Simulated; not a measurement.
Crystal: MgPd.

```
Pd Mg
1.0
     3.16000    0.00000    0.00000
     0.00000    3.16000    0.00000
     0.00000    0.00000    3.16000
Pd Mg
1 1
Direct
  0.50000 0.50000 0.50000
  0.00000 0.00000 0.00000
```

Base run:

```yaml
Program: an electronic-structure code
Functional: PBE
Potentials_or_basis: built-in PAW
Cutoff: "420 eV (not typed: the program's choice for these potentials)"
k_mesh: 8 × 8 × 8
Occupations: gaussian, width 0.02 eV
Spin: no spin polarisation
```

Its results: band gap on the k mesh none (metal or under the smearing width); pressure 2.7 GPa.

Problem. The run is repeated on the same cell with these changes: occupations from gaussian, width 0.02 eV to tetrahedron; hubbard terms from none to Pd d U = 3.5 eV; hubbard projectors from none to ortho-atomic (the default). What comes out?

Solution. Band gap on the k mesh none (metal or under the smearing width); pressure 1.9 GPa.

Caveats: U without spin polarisation on a metal has little footing (some runs); the U is typed as a test and isn't derived for this compound (some runs); with tetrahedron occupations forces and stress needn't match the slope of the energy (some runs).

Time and hardware: of two timed runs behind this (inputs of 2 atoms), the shorter took 0.76 s of wall time and the longer 1.4 s, on 2 threads of Arm Neoverse V1. Among them: PBE single point, 0.76 s. The hosts were shared, and the program was a development build.
